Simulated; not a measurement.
Runs of the program on Ca. The typed cell holds 1 atom: a = 3.972 Å, b = 3.893 Å, c = 3.931 Å, α = 61.18°, β = 60.63°, γ = 60.21°.

```tsv
task	level	cutoff (eV)	smearing	gap on the mesh (eV)	pressure (GPa)
single point	LDA	83	methfessel-paxton 0.2 eV	none	-2.1
single point	PBEsol	83	gaussian 0.1 eV	none	-1.2
band structure	BLYP	83	methfessel-paxton 0.2 eV	-	-0.4
atomic charges	r2SCAN+D3(BJ)	82	gaussian 0.1 eV	none	(a)
```

Alike in all rows: potentials or basis all-electron LAPW, scalar-relativistic; no spin polarisation; cell strained at random at fixed volume; k mesh 8 × 8 × 8; basis error allowed 0.001 eV/atom.

Problem. Fill in the values left out.

Solution. (a) -0.6.

Caveats: pairwise dispersion overbinds metals, which lowers pressure and volume (some runs); the dispersion damping was fitted for another functional or another form of the correction (some runs).

A gap of «none» marks a metal or a gap under the smearing width.

Runs at the PBE level aren't shown here.

Cost: 4 timed runs behind this took 11 to 18 s of wall time each, on one thread of Intel Xeon at 2.5 GHz (Skylake/Cascade Lake). Of these: PBEsol single point, 11 s; BLYP band structure, 15 s; LDA single point, 16 s. This isn't a like-for-like benchmark. The hosts were shared, and the program was a development build.
